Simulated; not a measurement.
## ThS₂, one structure, two calculations

Cell: an entry of the Crystallography Open Database (COD; perhaps a calculated or model structure), ions relaxed with PBE at fixed cell.

Space group Pnma (No. 62); a = 7.2670, b = 4.2730, c = 8.6150 Å.

| site | Wyckoff | site symmetry | x | y | z |
| --- | --- | --- | --- | --- | --- |
| Th | 4c | .m. | 0.2497 | 0.2500 | 0.1188 |
| S5 | 4c | .m. | 0.8606 | 0.2500 | 0.0698 |
| S9 | 4c | .m. | 0.9710 | 0.2500 | 0.6656 |

One atom of each set is listed.

First run. Level of theory: DFT, PBE, plane waves and PAW, scalar-relativistic, 420 eV cutoff, Γ-centred 4×7×4 k-points, Fermi–Dirac smearing 0.02 eV.

```csv
site,V_zz (10²¹ V/m²),η
Th,-18.88,0.52
S5,2.20,0.32
S9,-2.77,0.09
```

Second run. The same atoms and settings, except that the functional is r2SCAN and the cutoff is 500 eV.

(1) What does the second run give?

## Answers

(1) 

```
site    V_zz     η  change of V_zz
  Th  -19.58  0.51           -0.70
  S5    2.22  0.22           +0.02
  S9   -2.65  0.07           +0.12
```

The largest change of V_zz is on Th, from -18.88 to -19.58. In per cent, |V_zz| changes by +4 on Th, -4 to +1 on S (all sites that start above 0.5).

Spin–orbit coupling is left out, which shifts gradients on Th by tens of per cent.

Timing: of two timed runs behind this (inputs of 12 atoms), the shorter took 93 s of wall time and the longer 1.8 min, on one thread of Intel Xeon Platinum 8259CL (Skylake/Cascade Lake). Launch command: `dft run input.yaml --threads 1 --pin off --max-ram 3072MiB --backend cpu --events-out ev --progress --plain --runs-dir out`. The hosts were shared, so the times are rough. The program was a development build.
